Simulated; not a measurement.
Set up this calculation, as the native input.

- Task: band structure
- Functional: PBEsol
- Potentials or basis: built-in PAW
- Cutoff: 420 eV (not typed: the program's choice for these potentials)
- k mesh: 5 × 7 × 3
- Occupations: fermi-dirac, width 0.05 eV
- Spin: no spin polarisation
- Path: [["G", "Y", "H", "C", "E", "M1", "A", "X", "H1"], ["M", "D", "Z"], ["Y", "D"]]
- Points for each segment of the path: 10

HfTe3:

```
Hf Te
1.0
     5.94675    0.00000    0.00000
     0.00000    3.98451    0.00000
    -1.41911    0.00000   10.32160
Hf Te
2 6
Direct
  0.71275 0.25000 0.84097
  0.28725 0.75000 0.15903
  0.09764 0.25000 0.32667
  0.90236 0.75000 0.67333
  0.23738 0.25000 0.95047
  0.76262 0.75000 0.04953
  0.56135 0.25000 0.32003
  0.43865 0.75000 0.67997
```

The cell is a database's computed one.

The input as run:

input.yaml

```yaml
crystal:
  lattice:
    - [5.9467529013, 0.0, 0.0]
    - [0.0, 3.98450764, 0.0]
    - [-1.4191061618, 0.0, 10.3215976406]
  atoms:
    - { symbol: Hf, position: [0.71274508, 0.25, 0.84097463] }
    - { symbol: Hf, position: [0.28725492, 0.75, 0.15902537] }
    - { symbol: Te, position: [0.0976441, 0.25, 0.32667073] }
    - { symbol: Te, position: [0.9023559, 0.75, 0.67332927] }
    - { symbol: Te, position: [0.23737621, 0.25, 0.95047037] }
    - { symbol: Te, position: [0.76262379, 0.75, 0.04952963] }
    - { symbol: Te, position: [0.56135112, 0.25, 0.3200264] }
    - { symbol: Te, position: [0.43864888, 0.75, 0.6799736] }
hamiltonian:
  xc: pbesol
  pseudopotentials: { kind: paw }
kpoints:
  mp_grid: { grid: [5, 7, 3] }
  band_path:
    path:
      - [[0.0, 0.0, 0.0], [0.0, 0.0, 0.5], [-0.4698447055, 0.0, 0.6121216112], [-0.5, 0.0, 0.5], [-0.5, 0.5, 0.5], [-0.5301552945, 0.5, 0.3878783888], [-0.5, 0.5, 0.0], [-0.5, 0.0, 0.0], [-0.5301552945, 0.0, 0.3878783888]]
      - [[-0.4698447055, 0.5, 0.6121216112], [0.0, 0.5, 0.5], [0.0, 0.5, 0.0]]
      - [[0.0, 0.0, 0.5], [0.0, 0.5, 0.5]]
    npoints: 10
scf:
  occupations: { method: fermi_dirac, width: 0.05 }
  n_extra_bands: 20
output:
  forces: true
  stress: true
  eigenvalues: true
  fatbands: true
  write_density: true
  write_potential: true
  elf: true
  volumetric_format: npy
```

Potentials or basis: built-in PAW.

Command:

```sh
$ dft run input.yaml --threads 4 --pin off --max-ram 11264MiB --backend cpu --events-out ev --progress --plain --runs-dir out
```

It gave:

- Pressure: -2.2 GPa
- Largest force: 0.269 eV/Å
- Band gap on the k mesh: none (metal or under the smearing width)

Caveat: spin-orbit coupling is left out, which moves the levels of the heavy elements; this functional lacks dispersion, which binds the layers, so the pressure and a relaxed spacing across them are unreliable; the PAW data sets come from PBE, with cores solved anew for the run's functional, which leaves a small shift of forces and pressure.

It took 45 s on 4 threads of Arm Neoverse V2, with other jobs on the host, peak memory 1.8 GiB.
